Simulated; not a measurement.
The system is SnAs.

```
Sn As
1.0
     0.00000    2.84050    2.84050
     2.84050    0.00000    2.84050
     2.84050    2.84050    0.00000
Sn As
1 1
Direct
  0.00000 0.00000 0.00000
  0.50000 0.50000 0.50000
```

- Program: an electronic-structure code
- Task: relaxation of cell and atoms
- Functional: RPBE
- Potentials or basis: built-in PAW
- Cutoff: 420 eV (not typed: the program's choice for these potentials)
- k mesh: 8 × 8 × 8
- Occupations: fermi-dirac, width 0.05 eV
- Spin: no spin polarisation

At the start: volume 22.92 Å³/atom.

How do energy, volume and symmetry change on relaxing?

It ends after 5 steps and the volume is 25.14 Å³/atom (+9.7 %); space group Fm-3m (No. 225, to 0.05 Å).

The path:
```
step  energy change (eV)  largest force (eV/Å)  volume (Å³)
   1              0.0000                0.0000        45.84
   2             -0.0606                0.0000        52.81
   3             -0.0822                0.0000        50.64
   4             -0.0828                0.0000        50.27
   5             -0.0840                0.0000        50.27
```

Final structure:
```cif
data_structure
_symmetry_space_group_name_H-M 'P 1'
_symmetry_Int_Tables_number 1
_cell_length_a 4.1427
_cell_length_b 4.1427
_cell_length_c 4.1427
_cell_angle_alpha 60.000
_cell_angle_beta 60.000
_cell_angle_gamma 60.000
_cell_volume 50.27
loop_
_atom_site_label
_atom_site_type_symbol
_atom_site_fract_x
_atom_site_fract_y
_atom_site_fract_z
_atom_site_occupancy
Sn1 Sn 0.00000 0.00000 0.00000 1
As1 As 0.50000 0.50000 0.50000 1
```

Caveat: the plane-wave basis is chosen anew once the cell has moved, so the energies of steps on either side of that aren't comparable; the PAW data sets come from PBE, with cores solved anew for the run's functional, which leaves a small shift of forces and pressure.

Time and hardware: the RPBE cell relaxation behind this (2 atoms in its input) took 4.1 s on 2 threads of Arm Neoverse V1, with a peak memory of 0.34 GiB. Command: `dft run input.yaml --threads 2 --pin off --max-ram 5632MiB --backend cpu --events-out ev --progress --plain --runs-dir out`. The host was shared, and the program was a development build.
